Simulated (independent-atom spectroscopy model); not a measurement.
## PbCl₂: calculated X-ray and electron spectroscopy data

Density 5.943 g/cm³ (from a cell in the Crystallography Open Database); formula mass 278 g/mol; mass fractions Pb 74.5 %, Cl 25.5 %.

**X-ray fluorescence.** Simulated primary fluorescence of a thick homogeneous sample (Sherman equation, xraylib cascade cross sections); no secondary enhancement or detector response. Only a fixed set of main lines is modelled (Kα, Kβ; from Sc Lℓ, Lη, Lα, Lβ1-4,6,15, Lγ1-3; from Gd Mα and Mβ, which are rough), and Siegbahn partners within 80 eV are merged at their weighted mean. Lines under 1 keV or 0.3 % are left out.

Conditions: 20.216 keV photons, incidence 60°, take-off 40° from the surface.

```csv
energy (keV),assignment,relative intensity,depth (μm)
2.347,"Pb Mα1,2",3.0,1.4
2.444,Pb Mβ,1.9,1.5
9.184,Pb Lℓ,4.6,5.8
10.450,Pb Lα2,11.2,7.3
10.551,Pb Lα1,100.0,7.4
11.349,Pb Lη,2.0,8.4
12.142,Pb Lβ6,1.8,9.3
12.307,Pb Lβ4,7.6,9.5
12.614,Pb Lβ1,84.4,9.9
12.620,"Pb Lβ2,15",28.4,9.9
12.794,Pb Lβ3,8.7,10
14.765,Pb Lγ1,13.6,7.8
15.097,Pb Lγ2,1.7,8.1
15.216,Pb Lγ3,1.6,6.7
```

The depth is the 1/e sampling depth of each line in this geometry.

**X-ray optical constants.** Calculated from Henke scattering factors for independent atoms, n = 1 − δ + iβ; rough below about 100 eV and near edges. The attenuation length counts photoabsorption alone, and no critical angle is given where β exceeds 0.3 δ.

```csv
hν (eV),δ,β,attenuation length (μm),critical angle (°)
91.84,3.740e-02,2.227e-02,0.0482,–
118,2.365e-02,7.571e-03,0.110,–
524.9,2.005e-03,1.383e-03,0.136,–
610,1.618e-03,9.675e-04,0.167,–
1253.6,4.983e-04,1.441e-04,0.546,1.81
2984.3,8.866e-05,3.768e-05,0.878,–
3110,8.409e-05,3.685e-05,0.861,–
6403.8,2.451e-05,3.206e-06,4.81,0.401
9251.7,1.165e-05,8.575e-07,12.4,0.277
16100,3.786e-06,4.047e-07,15.1,0.158
22162.9,2.082e-06,1.295e-07,34.4,0.117
```

The total electron density is 1.49 per Å³.

**Electron mean free paths.** Calculated: TPP-2M for λ, Dirac partial waves of free atoms for elastic scattering, and the effective attenuation length L = λ(1 − 0.738 ω), ω being the single-scattering albedo. The TPP-2M gap parameter is set to 0, which shortens the paths if the solid is an insulator. Both formulas are extrapolated above 2 keV.

TPP-2M valence count per formula unit: 18; free-electron plasmon energy 17.9 eV.

| energy (eV) | inelastic λ (nm) | elastic (nm) | transport (nm) | albedo | attenuation length (nm) |
| --- | --- | --- | --- | --- | --- |
| 300 | 0.882 | 0.657 | 2.75 | 0.243 | 0.724 |
| 702 | 1.58 | 1.09 | 5.29 | 0.230 | 1.31 |
| 1400 | 2.66 | 1.60 | 10.5 | 0.203 | 2.26 |
| 2000 | 3.53 | 1.96 | 15.7 | 0.184 | 3.05 |
| 2510 | 4.23 | 2.25 | 20.8 | 0.169 | 3.71 |
| 3000 | 4.89 | 2.50 | 26.0 | 0.158 | 4.32 |
| 5000 | 7.44 | 3.44 | 51.4 | 0.127 | 6.75 |
| 10000 | 13.3 | 5.41 | 138 | 0.088 | 12.5 |

**Photoelectron survey.** Simulated survey. Each area is atoms × Dirac-Hartree-Slater cross section × dipole angular factor (unpolarised light) × TPP-2M mean free path, with flat transmission and tabulated elemental binding energies, so there are no chemical shifts. The TPP-2M gap parameter is set to 0, which shortens the paths if the solid is an insulator. At this photon energy non-dipole terms are ignored and TPP-2M is extrapolated. Listed are full shells bound by more than 14 eV, with kinetic energy above 150 eV and area above 1 % of the strongest (a doublet is listed only if both partners pass the cuts on binding and kinetic energy, and then whole if its stronger partner passes 1 %); Auger lines and the 2s levels of N, O and F are left out, and shallow levels are bands in real solids.

Conditions: photon energy 2984.3 eV, 54.7° between source and analyser.

Peaks as binding energy (eV) (assignment, relative intensity): 18.0 (Cl 3s, 1.4), 18.1 (Pb 5d5/2, 6.9), 20.7 (Pb 5d3/2, 5.1), 83.3 (Pb 5p3/2, 7.4), 106.4 (Pb 5p1/2, 3.5), 136.9 (Pb 4f7/2, 23.0), 141.7 (Pb 4f5/2, 18.4), 147.0 (Pb 5s, 3.1), 200.0 (Cl 2p3/2, 5.6), 202.0 (Cl 2p1/2, 2.9), 270.0 (Cl 2s, 12.1), 412.2 (Pb 4d5/2, 52.9), 434.3 (Pb 4d3/2, 37.7), 643.5 (Pb 4p3/2, 32.4), 761.9 (Pb 4p1/2, 13.6), 891.8 (Pb 4s, 10.4), 2484.0 (Pb 3d5/2, 100.0), 2586.0 (Pb 3d3/2, 60.8), 2822.0 (Cl 1s, 28.0).
